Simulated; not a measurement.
# Band structure of Ag₃Sb

```
Ag Sb
1.0
     2.99000    0.00000    0.00000
     0.00000    4.82000    0.00000
     0.00000    0.00000    5.22500
Ag Sb
3 1
Direct
  0.50000 0.00000 0.50000
  0.00000 0.50000 0.35000
  0.50000 0.50000 0.83000
  0.00000 0.00000 0.00000
```

Atoms are numbered in the order listed.

The geometry is COD entry 1011092, unchecked; take it as a test cell. It is an old determination, and later ones may differ.

Spin–orbit coupling is left out, though it moves levels of the heavy atoms by tenths of an eV or more.

Computed with an electronic-structure code, DFT, PBE, all-electron LAPW, scalar-relativistic.

Settings: a Γ-centred 14×9×8 k mesh, Fermi–Dirac smearing of 0.05 eV, basis error target 1 meV/atom, no spin polarisation.

Points in fractions of the reciprocal vectors of this cell: Γ (0, 0, 0), X (0.5, 0, 0), S (0.5, 0.5, 0), Y (0, 0.5, 0), Z (0, 0, 0.5), U (0.5, 0, 0.5), R (0.5, 0.5, 0.5), T (0, 0.5, 0.5). The path joins them by straight lines in the order Γ–X–S–Y–Γ–Z–U–R–T; legs that retrace an earlier one aren't tabulated. Energies are in eV from the Fermi level.

Task: Is there a gap?

Result: none: bands cross the Fermi level, a metal.

Task: List the levels between -20 and 4.5 eV at the symmetry points.

Result: 
Γ: -12.14, -6.57, -6.16, -6.12, -6.10, -5.29, -4.96, -4.93, -4.90, -4.81, -4.78, -4.40, -4.35, -4.14, -3.47, -3.44, -3.28, -3.12, -2.22, 0.10, 3.78, 3.89
X: -8.68, -7.22, -6.29, -6.18, -5.71, -5.65, -5.37, -5.33, -5.04, -4.87, -4.45, -4.35, -4.25, -3.97, -3.67, -3.64, -2.90, 0.82, 0.99, 1.36, 1.40, 2.56, 3.48, 3.50
S: -8.74, -6.74, -6.23, -6.10, -5.85, -5.55, -5.39, -5.18, -4.79 (×2), -4.69, -4.59, -4.15, -4.06, -3.54, -3.52, -2.85, -1.49, -0.69, 1.48, 2.41, 3.14, 4.33
Y: -11.72, -7.22, -6.19, -6.09, -5.67, -5.66, -5.44, -4.98, -4.85, -4.66, -4.62, -4.52, -4.30, -4.18, -3.87, -3.81, -3.45, -3.26, -0.91, -0.64, 2.14
Z: -11.78, -7.48, -6.11, -5.90, -5.89, -5.63, -5.45, -4.92, -4.86, -4.70, -4.53, -4.52, -4.50, -4.41, -4.37, -4.03, -3.43, -1.35, -0.90, 0.95, 1.71
U: -8.91, -6.70, -6.33, -6.11, -6.08, -5.63, -5.18 (×2), -4.92, -4.68, -4.57, -4.21, -4.20, -3.83, -3.53, -3.43, -3.06, -1.75, -0.56, 1.33, 2.47, 3.85, 4.03
R: -9.06, -6.45, -6.35, -5.98, -5.75, -5.36, -5.23, -5.18, -4.83, -4.50, -4.36, -4.06, -3.90, -3.84, -3.53, -3.42, -3.41, -2.04, -1.91, -0.04, 1.72, 1.80, 2.69
T: -11.43, -6.92, -6.68, -5.80, -5.74, -5.60, -5.52, -5.04, -4.88, -4.79, -4.65, -4.39, -4.18, -4.16 (×2), -3.91, -3.90, -3.65, -3.56

The run behind this (4 atoms in its input) took 8 min on one thread of Arm Neoverse V1. Command: `dft run input.yaml --threads 1 --pin off --max-ram 3072MiB --backend cpu --events-out ev --progress --plain --runs-dir out`. The host was shared, and the program was a development build.
